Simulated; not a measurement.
# Two inputs for Rb3MgH5

This input was run with an electronic-structure code:

```yaml
crystal:
  lattice:
    - [-4.012364, 4.012364, 6.161923]
    - [4.012364, -4.012364, 6.161923]
    - [4.012364, 4.012364, -6.161923]
  atoms:
    - { symbol: Rb, position: [0.185561, 0.685561, 0.871122] }
    - { symbol: Rb, position: [0.814439, 0.314439, 0.128878] }
    - { symbol: Rb, position: [0.685561, 0.814439, 0.5] }
    - { symbol: Rb, position: [0.314439, 0.185561, 0.5] }
    - { symbol: Rb, position: [0.25, 0.25, 0.0] }
    - { symbol: Rb, position: [0.75, 0.75, 0.0] }
    - { symbol: Mg, position: [0.25, 0.75, 0.5] }
    - { symbol: Mg, position: [0.75, 0.25, 0.5] }
    - { symbol: H, position: [0.471012, 0.971012, 0.75824] }
    - { symbol: H, position: [0.212772, 0.712772, 0.24176] }
    - { symbol: H, position: [0.971012, 0.212772, 0.5] }
    - { symbol: H, position: [0.712772, 0.471012, 0.5] }
    - { symbol: H, position: [0.528988, 0.028988, 0.24176] }
    - { symbol: H, position: [0.787228, 0.287228, 0.75824] }
    - { symbol: H, position: [0.028988, 0.787228, 0.5] }
    - { symbol: H, position: [0.287228, 0.528988, 0.5] }
    - { symbol: H, position: [0.5, 0.5, 0.0] }
    - { symbol: H, position: [0.0, 0.0, 0.0] }
kpoints:
  mp_grid: { grid: [5, 5, 5] }
scf:
  occupations: { method: fermi_dirac, width: 0.02 }
  max_iter: 100
hamiltonian:
  xc: pbe
  pseudopotentials: { kind: paw }
output:
  forces: true
  stress: true
  populations: true
  efg:
    quadrupole_moments_barn: { Rb: 0.1335, Mg: 0.1994, H: 0.00285783 }
    contact_densities: true
total_charge: 6
```

```sh
dft run input.yaml --threads 1 --pin off --max-ram 2560MiB --backend cpu --events-out ev --progress --plain --runs-dir out
```

It converged. Of its output the block on the nuclei alone is shown, without the SCF iterations, energies, forces and stress (one atom of each set):

```
--- PAW observables at the nuclei: V_zz in 10²¹ V/m², potentials from the cell's mean, atoms counted from 1 ---
  atom   1  Rb V_zz =    -1.899678   η = 0.6129   by run symmetry: allowed   C_q = -6.1322 MHz
            electrostatic potential = -5302.242048 V   contact ρ = 361969.363535 e/Å³
  atom   5  Rb V_zz =    +1.740908   η = 0.0000   by run symmetry: allowed   C_q = +5.6197 MHz
            electrostatic potential = -5302.299402 V   contact ρ = 361967.759783 e/Å³
  atom   7  Mg V_zz =    -2.040832   η = 0.0000   by run symmetry: allowed   C_q = -9.8398 MHz
            electrostatic potential = -1097.344379 V   contact ρ = 7799.894597 e/Å³
  atom   9  H  V_zz =    +0.496781   η = 0.1053   by run symmetry: allowed   C_q = +0.0343 MHz
            electrostatic potential = -35.965418 V   contact ρ = 2.353270 e/Å³
  atom  17  H  V_zz =    -0.025455   η = 0.0000   by run symmetry: allowed   C_q = -0.0018 MHz
            electrostatic potential = -33.666072 V   contact ρ = 1.991437 e/Å³
```

**Question.** Can these gradients be trusted, and how do they compare with a run on standard settings?

**Answer.** No. Against the standard input the change is `total_charge`: not typed → 6; `scf.max_iter`: not typed → 100. A site carries the number of its first atom; V_zz in 10²¹ V/m².

```
site  V_zz standard  η standard  V_zz here  η here
 Rb1          -3.71        0.44      -1.90    0.61
 Rb5          -2.74        0.00       1.74    0.00
  Mg          -0.64        0.00      -2.04    0.00
  H9           0.47        0.03       0.50    0.11
 H17         -0.028        0.00     -0.025    0.00
```

The largest change of V_zz along a kept axis is on Rb5, from -2.74 to 1.74. V_zz changes sign on Rb5 (same axis). On Rb1 the largest principal value lies along another axis in the second run, so the two V_zz can't be compared directly. The changed cell holds a charge of +6 on a uniform background, so it isn't the neutral crystal. At these positions the changed run has forces up to 0.3 eV/Å, so its atoms aren't at their own equilibrium. The gap no longer holds the Fermi energy in the changed run, so its gradients also hang on the k-mesh and the smearing. SCF iterations: 6 and 17. The changed input holds a charge that the system can't hold, so its numbers aren't properties of the crystal.

On the reference run: Without spin–orbit coupling (the program notes it for Rb) the gradients can shift by some per cent, and by up to a factor of two, as the program warns.

Cost: of two timed runs behind this (inputs of 18 atoms), the shorter took 26 s of wall time and the longer 39 s, on one thread of Arm Neoverse V2. The hosts were shared, so the times are rough. The program was a development build.
